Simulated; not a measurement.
Run record: CrF$_{3}$

System: CrF$_{3}$, a measured crystal structure (space group R-3c); the cell holds 8 atoms. Source: COD entry 2102653; the sample's temperature and pressure aren't taken into account, and it need not be the stable phase.

Level of theory: DFT, r2SCAN, PAW, plane waves, scalar-relativistic (development build ahead of 0.2.0).

Input file:

```yaml
crystal:
  lattice:
    - [2.45530122, 1.41756882, 4.40953]
    - [-2.45530122, 1.41756882, 4.40953]
    - [0.0, -2.83513764, 4.40953]
  atoms:
    - { symbol: Cr, position: [0.5, 0.5, 0.5], spin: 3.0 }
    - { symbol: Cr, position: [0.0, 0.0, 0.0], spin: 3.0 }
    - { symbol: F, position: [0.3771, 0.1229, 0.75] }
    - { symbol: F, position: [0.75, 0.3771, 0.1229] }
    - { symbol: F, position: [0.1229, 0.75, 0.3771] }
    - { symbol: F, position: [0.6229, 0.8771, 0.25] }
    - { symbol: F, position: [0.25, 0.6229, 0.8771] }
    - { symbol: F, position: [0.8771, 0.25, 0.6229] }
magnetization:
  spin_polarized: true
hamiltonian:
  xc: r2scan
  pseudopotentials: { kind: paw }
basis:
  ecutwfc: 500
kpoints:
  mp_grid: { grid: [4, 4, 4] }
scf:
  occupations: { method: gaussian, width: 0.05 }
  lower_state_search: "off"
  algorithm: density_mixing
  mixing: { spin_hold: "off" }
output:
  forces: true
  stress: true
```

Output (shortened):

```
Pseudopotentials: kind: paw
Pseudopotential: Cr, paw, valence charge 14, recommended cutoff 500 eV (meta_gga), Cr.paw
Pseudopotential: F, paw, valence charge 7, recommended cutoff 500 eV (meta_gga), F.paw
Functional definition: r2SCAN
Crystal: 8 atoms, lattice volume = 92.086 Å³
Basis set: ecut = 500 eV, 2303 PW (Γ), exchange–correlation on 160×160×160 points (64 copies of the dense FFT grid, shifted against one another)
Bands: 46, of which v1, the nominal top of the filled ones, is band 35 counted from 1 (34 counted from 0)
Symmetry: 12 space group operations
Space group: R-3c (ITA 167), of the structure as read, at distance tolerance 4.5e-5 Å
Magnetic group: BNS 167.103 (UNI 1333), of the structure as read, at distance tolerance 4.5e-5 Å
k-points: 13 of 64
Non-local potential: Cr, projectors of the file, l = 0: 3, l = 1: 2, l = 2: 3, l = 3: 1
Non-local potential: F, projectors of the file, l = 0: 2, l = 1: 2, l = 2: 1
PAW frozen core: Cr, regenerated for the run's functional (the file was generated under x = pbe(κ = 0.804, μ = 0.2195149727645171), c = pbe(β = 0.06672455060314922))
PAW frozen core: F, regenerated for the run's functional (the file was generated under x = pbe(κ = 0.804, μ = 0.2195149727645171), c = pbe(β = 0.06672455060314922))
Initial density: superposition of atomic densities (chi_scale 0.1, normalization cell, long waves kept (reshape's long-wave potential 0.03 eV rms))
Starting moments: Σ|m| = 6 μB on 2 of 8 sites
Initial wavefunctions: pseudopotential atomic-orbital guess
Functional: x = r2scan, c = r2scan; τ floored in thin density (d = 2e-4 eV/Å³)
SCF iter   1: F=-11615.968445 eV  HF=-11630.238589 eV  |F-HF|=1.43e1  |Δ(HF+E_count)|=         —  Δρ=8.68e-2 (↑8.68e-2 ↓6.95e-2)  dr2=1.81e1  dr2_τ=8.85e-2  dr2_m=4.51e-1  M=6.000 μB ∫|m|=6.528 μB  β_m=1.20  ethr=3.10e-3  ⟨swp⟩=6.4  Hψ=4608  notcnv=0
preconditioner: auto → Resta (q_TF=auto, 2.606 Å⁻¹)  ε∞=5.2  [insulator: Δε(μ)=0.585 eV  Ē_g=13.800 eV  σ=0.050 eV  W_gap=1.00  n_scr=26 (ndim 8)  ℏωp=28.4 eV  f_vac=0.083  D(μ)=0.00/eV (n_scr^D=0)  ε∞_Penn≈5.2]
spin=Collinear: Resta preconditioning applied to the charge; magnetization (m = ρ↑ − ρ↓) channel mixes plain (no charge-response kernel on spin).
SCF iter   2: F=-11630.917896 eV  HF=-11628.840673 eV  |F-HF|=2.08e0  |Δ(HF+E_count)|=    1.40e0  Δρ=2.50e-2 (↑2.40e-2 ↓2.50e-2)  dr2=6.64e-1  dr2_τ=6.67e-2  dr2_m=1.46e-1  M=6.000 μB ∫|m|=6.317 μB  β_m=1.20  ethr=3.10e-3  ⟨swp⟩=3.0  Hψ=2789  notcnv=0  defer=97  κ⁻¹=1.0e0(r=1)
SCF iter   3: F=-11631.170028 eV  HF=-11630.254468 eV  |F-HF|=9.16e-1  |Δ(HF+E_count)|=    1.41e0  Δρ=1.57e-2 (↑1.57e-2 ↓1.48e-2)  dr2=3.44e-1  dr2_τ=1.55e-2  dr2_m=7.75e-4  M=6.000 μB ∫|m|=6.221 μB  β_m=1.20  ethr=9.49e-4  ⟨swp⟩=2.3  Hψ=1879  notcnv=0  defer=97  κ⁻¹=1.5e-2(r=2)
SCF iter   4: F=-11631.298746 eV  HF=-11630.920511 eV  |F-HF|=3.78e-1  |Δ(HF+E_count)|=   6.66e-1  Δρ=9.77e-3 (↑9.77e-3 ↓9.70e-3)  dr2=1.43e-1  dr2_τ=6.25e-3  dr2_m=1.12e-3  M=6.000 μB ∫|m|=6.181 μB  β_m=1.20  ethr=4.92e-4  ⟨swp⟩=2.5  Hψ=2247  notcnv=0  defer=97  κ⁻¹=2.9e-3(r=3)
SCF iter   5: F=-11631.368739 eV  HF=-11631.363053 eV  |F-HF|=5.69e-3  |Δ(HF+E_count)|=   4.43e-1  Δρ=3.57e-3 (↑3.57e-3 ↓3.43e-3)  dr2=2.29e-2  dr2_τ=6.55e-4  dr2_m=4.49e-5  M=6.000 μB ∫|m|=6.128 μB  β_m=1.20  ethr=2.04e-4  ⟨swp⟩=2.5  Hψ=2334  notcnv=0  defer=97  κ⁻¹=1.4e-4(r=4)
SCF iter   6: F=-11631.369912 eV  HF=-11631.369033 eV  |F-HF|=8.79e-4  |Δ(HF+E_count)|=   5.98e-3  Δρ=1.79e-3 (↑1.79e-3 ↓1.54e-3)  dr2=6.21e-3  dr2_τ=1.55e-4  dr2_m=9.93e-5  M=6.000 μB ∫|m|=6.120 μB  β_m=1.20  ethr=3.27e-5  ⟨swp⟩=2.0  Hψ=1436  notcnv=0  defer=96  κ⁻¹=9.1e-5(r=5)
SCF iter   7: F=-11631.370735 eV  HF=-11631.368788 eV  |F-HF|=1.95e-3  |Δ(HF+E_count)|=   2.45e-4  Δρ=5.79e-4 (↑5.79e-4 ↓5.50e-4)  dr2=5.31e-4  dr2_τ=2.49e-5  dr2_m=5.60e-6  M=6.000 μB ∫|m|=6.116 μB  β_m=1.20  ethr=8.87e-6  ⟨swp⟩=2.9  Hψ=2104  notcnv=0  defer=96  κ⁻¹=9.3e-6(r=6)
SCF iter   8: F=-11631.370877 eV  HF=-11631.369992 eV  |F-HF|=8.84e-4  |Δ(HF+E_count)|=   1.20e-3  Δρ=4.79e-4 (↑4.79e-4 ↓4.32e-4)  dr2=3.75e-4  dr2_τ=1.27e-5  dr2_m=2.78e-6  M=6.000 μB ∫|m|=6.116 μB  β_m=1.20  ethr=7.58e-7  ⟨swp⟩=2.0  Hψ=1750  notcnv=0  defer=96  κ⁻¹=2.5e-6(r=7)
SCF iter   9: F=-11631.370949 eV  HF=-11631.370972 eV  |F-HF|=2.30e-5  |Δ(HF+E_count)|=   9.80e-4  Δρ=1.84e-4 (↑1.84e-4 ↓1.34e-4)  dr2=9.18e-5  dr2_τ=1.19e-6  dr2_m=1.93e-6  M=6.000 μB ∫|m|=6.117 μB  β_m=1.20  ethr=5.35e-7  ⟨swp⟩=2.0  Hψ=2296  notcnv=0  defer=96  κ⁻¹=7.2e-7(r=8)
SCF iter  10: F=-11631.370976 eV  HF=-11631.370960 eV  |F-HF|=1.60e-5  |Δ(HF+E_count)|=   1.20e-5  Δρ=7.12e-5 (↑6.99e-5 ↓7.12e-5)  dr2=1.26e-5  dr2_τ=4.10e-7  dr2_m=1.87e-7  M=6.000 μB ∫|m|=6.118 μB  β_m=1.20  ethr=1.31e-7  ⟨swp⟩=1.8  Hψ=1440  notcnv=0  defer=96  κ⁻¹=1.4e-5(r=8)
SCF iter  11: F=-11631.370985 eV  HF=-11631.370972 eV  |F-HF|=1.26e-5  |Δ(HF+E_count)|=   1.21e-5  Δρ=5.45e-5 (↑5.15e-5 ↓5.45e-5)  dr2=3.44e-6  dr2_τ=2.48e-7  dr2_m=1.14e-8  M=6.000 μB ∫|m|=6.118 μB  β_m=1.20  ethr=1.80e-8  ⟨swp⟩=2.0  Hψ=1866  notcnv=0  defer=96  κ⁻¹=4.0e-6(r=8)
SCF iter  12: F=-11631.370987 eV  HF=-11631.370986 eV  |F-HF|=9.92e-7  |Δ(HF+E_count)|=   1.37e-5  Δρ=1.58e-5 (↑1.48e-5 ↓1.58e-5)  dr2=4.08e-7  dr2_τ=1.98e-8  dr2_m=1.96e-8  M=6.000 μB ∫|m|=6.118 μB  β_m=1.20  ethr=4.92e-9  ⟨swp⟩=2.0  Hψ=1964  notcnv=0  defer=96  κ⁻¹=2.2e-6(r=8)
SCF iter  13: F=-11631.370987 eV  HF=-11631.370987 eV  |F-HF|=1.87e-7  |Δ(HF+E_count)|=   8.59e-7  Δρ=8.12e-6 (↑8.12e-6 ↓7.15e-6)  dr2=1.22e-7  dr2_τ=4.34e-9  dr2_m=9.28e-10  M=6.000 μB ∫|m|=6.118 μB  β_m=1.20  ethr=1.43e-10  ⟨swp⟩=4.0  Hψ=3530  notcnv=0  κ⁻¹=3.2e-6(r=8)
SCF iter  14: F=-11631.370987 eV  HF=-11631.370987 eV  |F-HF|=1.85e-7  |Δ(HF+E_count)|=   2.46e-8  Δρ=5.79e-6 (↑5.79e-6 ↓5.78e-6)  dr2=3.95e-8  dr2_τ=2.40e-9  dr2_m=3.13e-10  M=6.000 μB ∫|m|=6.118 μB  β_m=1.20  ethr=1.43e-10  ⟨swp⟩=3.0  Hψ=3075  notcnv=0  κ⁻¹=1.1e-6(r=8)
SCF iter  15: F=-11631.370987 eV  HF=-11631.370987 eV  |F-HF|=2.56e-8  |Δ(HF+E_count)|=   2.19e-7  Δρ=3.37e-6 (↑3.37e-6 ↓2.71e-6)  dr2=1.48e-8  dr2_τ=6.00e-10  dr2_m=4.23e-10  M=6.000 μB ∫|m|=6.118 μB  ethr=5.64e-11  ⟨swp⟩=3.5  Hψ=3177  notcnv=0
SCF 1 converged in 15 iterations: F = -11631.370987 eV  dr2 = 1.48e-8
  greatest PAW one-centre occupation: 1.000 electrons in one spin orbital (limit 2), on the Cr atom at site 1 (counted from 0), in its partial waves of l = 0
this state was not tested for a lower state beside it, because the mixer in use, unlike msr1, does not test its closes by its own steps (another_mixer; see scf.mixing.algorithm and scf.lower_state_search)
SCF converged after 15 iterations
Magnetization: 6.0000 μB (38.0000 up, 32.0000 down)
Absolute magnetization: 6.1247 μB (∫|ρ↑−ρ↓|, with the PAW one-centre terms)
Spin contamination: 0.0158 ħ² per cell (⟨S²⟩ above its minimum at these occupations)
Per-site moments (μB) at R_I (Å): [(2.4015, 0.7842), (2.4015, 0.7842), (0.0339, 0.7842), (0.0339, 0.7842), (0.0339, 0.7842), (0.0339, 0.7842), (0.0339, 0.7842), (0.0339, 0.7842)]
Free energy (F): -11631.370987 eV
Harris-Foulkes:  -11631.370987 eV  (|F-HF|=2.56e-8)
Internal energy: -11631.370987 eV  (E = F + TS)
E sigma→0 (E₀):  -11631.370987 eV
Fermi energy:    6.234906 eV
--- Per-component energies (eV) ---
  E_band       = -940.203051
  E_kinetic    = 1923.999527
  E_local      = -7496.868025  (includes V_loc(G=0)·N_el)
  E_nonlocal   = 598.864704
  E_hartree    = 2977.179940
  E_xc         = -746.061806
  E_vxc        = -1088.724746  (∫ρ·V_xc dr)
  E_paw        = -3624.591037  (= ΣΔE_a)
  E_vpaw       = -906.837324  (= ΣTr[D̂ρ^β])
  E_aug_tail   = 0.007031  (compensation charges beyond the density's cutoff)
  E_vtau       = 75.002474  (kinetic-family band-sum trace: ∫τ·v_τ [+ j·A + Jᵃ·Aᵃ] dr)
  E_ewald      = -5263.168316
  E_core_change = -0.733004  (= ΣΔE_core)
  E_smearing   = -0.000000  (= −TS)
  E_closure    = -0.000000  (closes the sum)
  Σ components = -11631.370987   (vs F -11631.370987, Δ=0.00e0)
--- Forces (eV/Å), atoms counted from 1 ---
  atom   1  Cr     0.00000000     0.00000000     0.00000000
  atom   2  Cr    -0.00000000     0.00000000     0.00000000
  atom   3  F      0.11306297     0.00000000     0.00000000
  atom   4  F     -0.05653149     0.09791541     0.00000000
  atom   5  F     -0.05653149    -0.09791541    -0.00000000
  atom   6  F     -0.11306297    -0.00000000     0.00000000
  atom   7  F      0.05653149    -0.09791541    -0.00000000
  atom   8  F      0.05653149     0.09791541     0.00000000
  max |Σ_I F_I| component: 1.39e-17 eV/Å
--- Stress (GPa, compression-positive) ---
        2.080087      -0.000000      -0.000000
       -0.000000       2.080087      -0.000000
       -0.000000      -0.000000       1.886449
  P = ⅓ Tr σ = 2.0155 GPa (20.155 kbar)
```

Among 12 converged runs of this cell from various starts and settings, this end is 3.6 meV/atom above the lowest found (antiferromagnetic, site moments Cr1 2.37, Cr2 -2.37 μB, total 0.00 μB per cell, a gap of 3.03 eV on the k-mesh).

A semilocal functional without U tends to delocalise d and f electrons, and can give a metal where the real compound is an insulator. Gaps of semilocal functionals run low against measured ones.

The run took 31 s on 2 threads of x86-64 server CPU, on a shared host, peak memory 0.75 GiB.
